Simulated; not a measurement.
# CoCN (R3m): single point with PBE

Aim: the single point of CoCN with PBE.

Program: an electronic-structure code. These are calculated values, not measurements. Logs are shortened: lines on timing, memory, paths and dates and some standing lists are left out, and cuts for length are marked.

## 1. The structure

The structure is trigonal, space group R3m (No. 160). The conventional cell has a = 2.804 Å, b = 2.804 Å, c = 10.821 Å, α = 90.00°, β = 90.00°, γ = 120.00°. Co (site symmetry 3m) is surrounded by 3 N at 1.99 Å and 3 C at 2.00 Å. Around N (site symmetry 3m) lie 1 C at 1.27 Å. C (site symmetry 3m) has 1 N at 1.27 Å as nearest neighbours.

The cell comes from a database or a generator and needn't be the stable form of this composition.

## 2. Single point, PBE, collinear spin, ferromagnetic start

input.yaml reads:

```yaml
crystal:
  lattice:
    - [1.40198823, 0.809438282, 3.6070378002]
    - [-1.40198823, 0.809438282, 3.6070378002]
    - [0.0, -1.618876564, 3.6070378002]
  atoms:
    - { symbol: Co, position: [0.002505, 0.002505, 0.002505], spin: 3.5 }
    - { symbol: "N", position: [0.561834, 0.561834, 0.561834] }
    - { symbol: C, position: [0.44487767, 0.44487767, 0.44487767] }
hamiltonian:
  xc: pbe
  pseudopotentials: { kind: paw }
magnetization:
  spin_polarized: true
kpoints:
  mp_grid: { grid: [11, 11, 11] }
scf:
  occupations: { method: fermi_dirac, width: 0.05 }
output:
  forces: true
  stress: true
  eigenvalues: true
```

Potentials or basis: built-in PAW.

Command:

```console
$ dft run input.yaml --threads 2 --pin off --max-ram 5120MiB --backend cpu --events-out ev --progress --plain --runs-dir out
```

Output:

```text
Warning: where an SCF of this run starts from atoms to list the orders of its open shells, Co (site 0, from 0) starts with 3.00 μB on its 3d shell, in the place of the 3.50 μB that the deck gives it: its open shells can hold no more by Hund's first rule. To start from spheres of the given moment, type scf.initial_density.shell_occupations: []
Warning: RAYON_NUM_THREADS=2 ignored (pool sized by the plan → 2); use --threads N
Engine: dft, x86_64-unknown-linux-gnu
Pseudopotentials: kind: paw
Pseudopotential: Co, paw, valence charge 17, recommended cutoff 420 eV (normal), Co.paw
Pseudopotential: N, paw, valence charge 5, recommended cutoff 420 eV (normal), N.paw
Pseudopotential: C, paw, valence charge 4, recommended cutoff 420 eV (normal), C.paw
Functional definition: PBE
  parameter kappa = 0.804
  parameter beta = 0.06672455060314922
  exchange = pbe_x(kappa = kappa, mu = beta*pi^2/3)
  correlation = pbe_c(beta = beta)
Crystal: 3 atoms, lattice volume = 24.560 Å³
Basis set: ecut = 420 eV, 499 PW (Γ), exchange–correlation on 54×54×54 points (8 copies of the dense FFT grid, shifted against one another)
Bands: 19, of which v1, the nominal top of the filled ones, is band 13 counted from 1 (12 counted from 0)
Symmetry: 6 space group operations
Space group: R3m (ITA 160), of the structure as read, at distance tolerance 2.9e-5 Å
Magnetic group: BNS 160.65 (UNI 1295), of the structure as read, at distance tolerance 2.9e-5 Å
k-points: 146 of 1331 (time reversal used)
Non-local potential: Co, projectors of the file, l = 0: 3, l = 1: 2, l = 2: 3, l = 3: 1
Non-local potential: N, projectors of the file, l = 0: 2, l = 1: 2, l = 2: 1
Non-local potential: C, projectors of the file, l = 0: 2, l = 1: 2, l = 2: 1
PAW form: soft (Blöchl's): semilocal exchange-correlation on the pseudo side does not see the compensation charge
PAW one-centre angular grid: Co, 590 points (default); XC on 64 Gauss nodes
PAW one-centre angular grid: N, 110 points (default); XC on 64 Gauss nodes
PAW one-centre angular grid: C, 110 points (default); XC on 64 Gauss nodes
Initial density: superposition of atomic densities (chi_scale 0.1, normalization cell, long waves kept (reshape's long-wave potential 0.02 eV rms))
Starting moments: Σ|m| = 3.5 μB on 1 of 3 sites
Initial wavefunctions: pseudopotential atomic-orbital guess
Functional: x = pbe(κ = 0.804, μ = 0.2195149727645171), c = pbe(β = 0.06672455060314922)
SCF iter   1: F=—  HF=-5759.540716 eV  |F-HF|=—  |Δ(HF+E_count)|=         —  Δρ=1.46e-1 (↑1.46e-1 ↓1.31e-1)  dr2=1.75e0  dr2_m=3.84e0  M=1.430 μB ∫|m|=1.489 μB  β_m=0.30  ethr=3.10e-3  ⟨swp⟩=5.8  Hψ=23620  notcnv=0
Mixer restart at iter 1: flushing history
preconditioner: auto → none  [metal: Δε(μ)=0.004 eV  Ē_g=13.315 eV  σ=0.050 eV  W_gap=0.02  n_scr=8 (ndim 8)  ℏωp=31.8 eV  f_vac=0.000  D(μ)=3.01/eV (n_scr^D=34)  sad-step TF]
[... 12 lines left out ...]
SCF iter  14: F=-5759.990755 eV  HF=-5759.990755 eV  |F-HF|=1.54e-10  |Δ(HF+E_count)|=  2.82e-11  Δρ=5.41e-7 (↑4.82e-7 ↓5.41e-7)  dr2=1.56e-10  dr2_m=6.68e-12  M=0.000 μB ∫|m|=0.000 μB  ethr=1.14e-11  ⟨swp⟩=6.9  Hψ=19138  notcnv=0
SCF 1 converged in 14 iterations: F = -5759.990755 eV  dr2 = 1.56e-10
WARN: the starting moments were not kept: the SCF closed with an absolute magnetisation of 2.5e-6 μB, where they sum to 3.5 μB in size (1 site). That is at most 0.1 of that sum. Measured as dr2_m measures the in/out step, that magnetisation stands 2.4e-12 eV from none, at or under the dr2_threshold of 1.0e-7 eV: it is no larger than a step whose dr2_m would equal this threshold. The system may hold no moment; this SCF shows only that its start led to no more than that. To try another start: raise the starting moments (crystal.atoms[].spin, magnetization.per_species, magnetization.initial_magnetization, or on a non-collinear deck that types none of these the spinor_matrix: blocks that start its atoms; where the total moment is fixed, keep their sum and leave initial_magnetization as it is; typed ones take the place of any that the run laid by itself, positive ones on a crystal's lanthanoids without a Hubbard term where scf.initial_density.shell_occupations: [] is typed) or, if the notice of its spin-set hold's release reads "site moments contracting" or "site moments show no strong build", lengthen the hold (scf.mixing.spin_hold: { on: { confirm: 4 } }). Each may lead to a state that holds a moment. A second SCF, from the converged charge density, with the starting moments and any scf.initial_density.shell_occupations laid on it anew, would have followed, and was not run: the deck does not ask for one (magnetization.retry_lost_moments is false, the default). To let it run, set magnetization.retry_lost_moments: true and run the deck again, where that key's refused combinations let it; where memory then withholds it, that run's warning says so.
SCF converged after 14 iterations
Magnetization: 0.0000 μB (13.0000 up, 13.0000 down)
Absolute magnetization: 0.0000 μB (∫|ρ↑−ρ↓|, with the PAW one-centre terms)
Spin contamination: 0.0000 ħ² per cell (⟨S²⟩ above its minimum at these occupations)
Per-site moments (μB) at R_I (Å): [(1.6133073625737432e-7, 0.8218873767770645), (5.664553201221611e-7, 0.522059055312298), (-4.230983763237258e-7, 0.522059055312298)]
Free energy (F): -5759.990755 eV
Harris-Foulkes:  -5759.990755 eV  (|F-HF|=1.54e-10)
Internal energy: -5759.982841 eV  (E = F + TS)
E sigma→0 (E₀):  -5759.986798 eV
Entropy (-TS):   -0.007914 eV (-2.638 meV/atom)
Fermi energy:    13.716120 eV
--- Per-component energies (eV) ---
  E_band       = -290.218589
  E_kinetic    = 671.957871
  E_local      = -3711.009181  (includes V_loc(G=0)·N_el)
  E_nonlocal   = 527.908379
  E_hartree    = 1535.878954
  E_xc         = -265.753420
  E_vxc        = -339.370037  (∫ρ·V_xc dr)
  E_paw        = -1740.198329  (= ΣΔE_a)
  E_vpaw       = -511.464513  (= ΣTr[D̂ρ^β])
  E_aug_tail   = 0.000199  (compensation charges beyond the density's cutoff)
  E_ewald      = -2778.767313
  E_smearing   = -0.007914  (= −TS)
  E_closure    = 0.000000  (closes the sum)
  Σ components = -5759.990755   (vs F -5759.990755, Δ=0.00e0)
--- Forces (eV/Å), atoms counted from 1 ---
  atom   1  Co    -0.00000000    -0.00000000     0.00907318
  atom   2  N      0.00000000    -0.00000000     0.02848797
  atom   3  C     -0.00000000     0.00000000    -0.03756560
  max |Σ_I F_I| component: 4.45e-6 eV/Å
--- Stress (GPa, compression-positive) ---
       -0.915240       0.000000       0.000000
        0.000000      -0.915240      -0.000000
        0.000000      -0.000000      -1.417848
  P = ⅓ Tr σ = -1.0828 GPa (-10.828 kbar)
--- Band table (eV; the first three rows and the last of 292) ---
  k-point 0 ↑: bands = ["-81.4966", "-44.8034", "-44.8034", "-44.6979", "-5.8325", "4.4137", "5.1701", "10.2699", "10.2699", "11.4849", "11.4849", "12.2498", "12.3014", "12.3014", "20.1591", "20.1591", "23.8710", "24.6143", "28.1022"]
  k-point 1 ↑: bands = ["-81.4960", "-44.8095", "-44.8049", "-44.6970", "-5.7260", "4.3574", "5.2986", "10.1038", "10.1309", "10.9507", "11.3621", "12.2666", "12.6500", "12.7526", "19.7023", "19.8899", "24.1258", "25.1774", "27.9564"]
  k-point 2 ↑: bands = ["-81.4943", "-44.8258", "-44.8089", "-44.6947", "-5.4266", "4.2492", "5.5860", "9.1769", "9.6998", "10.8185", "11.4975", "12.3079", "13.2048", "13.2368", "18.6835", "19.1717", "24.7180", "26.1776", "27.6623"]
  k-point 145 ↓: bands = ["-81.4958", "-44.8095", "-44.8049", "-44.6985", "-5.2618", "1.2178", "8.5841", "8.8902", "9.4589", "11.7155", "12.1950", "12.2453", "14.3740", "14.4258", "18.1529", "18.3561", "21.3872", "25.8438", "28.8006"]
```

It took 18 s on 2 threads of Intel Xeon at 2.70GHz, shared host; peak memory 0.47 GiB.

Results:

```
Free energy            : -5759.9908 eV
Pressure               : -1.1 GPa
Largest force          : 0.038 eV/Å
Band gap on the k mesh : none (metal or under the smearing width)
Net moment             : 0.00 μB per cell
Absolute moment        : 0.00 μB per cell
```

Forces in eV/Å, atoms in the order of the input:
```
Co   0.000  0.000  0.009
N    0.000  0.000  0.028
C    0.000  0.000 -0.038
```

Caveat: the starting moments collapsed, and a magnetic state may lie lower; the pressure holds a Pulay correction of +0.6 GPa for the finite cutoff; the starting moments weren't kept. With open d or f shells a metallic result of PBE can be an artefact of self-interaction; +U or a hybrid may open a gap.
